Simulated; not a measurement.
Method: DFT PBE, scalar-relativistic, plane waves, PAW. All cells share a 420 eV cutoff and Γ-centred k meshes spaced at most about 0.3 Å⁻¹ (2π included). No spin polarisation in the final relaxations.

These are static total energies at zero pressure.

Two relaxed structures of GaS:

A.

```cif
data_structure
_symmetry_space_group_name_H-M 'R-3m:H'
_symmetry_Int_Tables_number 166
_cell_length_a 3.6403
_cell_length_b 3.6403
_cell_length_c 26.5172
_cell_angle_alpha 90.000
_cell_angle_beta 90.000
_cell_angle_gamma 120.000
_cell_volume 304.32
loop_
_atom_site_label
_atom_site_type_symbol
_atom_site_symmetry_multiplicity
_atom_site_Wyckoff_symbol
_atom_site_fract_x
_atom_site_fract_y
_atom_site_fract_z
_atom_site_occupancy
Ga1 Ga 6 c 0.00000 0.00000 0.95349 1
S1 S 6 c 0.33333 0.66667 0.91285 1
```

B.

```cif
data_structure
_symmetry_space_group_name_H-M 'P6_3/mmc'
_symmetry_Int_Tables_number 194
_cell_length_a 3.6300
_cell_length_b 3.6300
_cell_length_c 17.7755
_cell_angle_alpha 90.000
_cell_angle_beta 90.000
_cell_angle_gamma 120.000
_cell_volume 202.85
loop_
_atom_site_label
_atom_site_type_symbol
_atom_site_symmetry_multiplicity
_atom_site_Wyckoff_symbol
_atom_site_fract_x
_atom_site_fract_y
_atom_site_fract_z
_atom_site_occupancy
Ga1 Ga 4 f 0.33333 0.66667 0.18048 1
S1 S 4 f 0.33333 0.66667 0.61957 1
```

Question: Which would you expect to be lower, and how large is the difference?

Answer: B is lower, by 5 meV/atom. A has space group R-3m (No. 166), 25.4 Å³/atom and a gap of 1.88 eV on its mesh; B has space group P6_3/mmc (No. 194), 25.4 Å³/atom and a gap of 2.02 eV. In A, around Ga lie 3 S at 2.36 Å and 1 Ga at 2.47 Å; S has 3 Ga at 2.36 Å. In B, Ga is surrounded by 3 S at 2.36 Å and 1 Ga at 2.47 Å; S is surrounded by 3 Ga at 2.36 Å. Origin: A is a Materials Project cell, relaxed; B is a cell as deposited in COD, relaxed.

Weakly bound directions are ill-defined at this level, which has no dispersion term (R-3m, P6_3/mmc), and this can change margins and order among such cells. Kohn–Sham gaps at this level usually fall short of measured ones.

Run times: of two of the runs behind this (PBE cell relaxation; inputs of 4 to 8 atoms), the shorter took 72 s of wall time and the longer 1.7 min, on one thread of Intel Xeon Platinum 8259CL (Skylake/Cascade Lake). Launch command: `dft run input.yaml --threads 1 --pin off --max-ram 2560MiB --backend cpu --events-out ev --progress --plain --runs-dir out`. The hosts were shared with other jobs. The program was a development build.
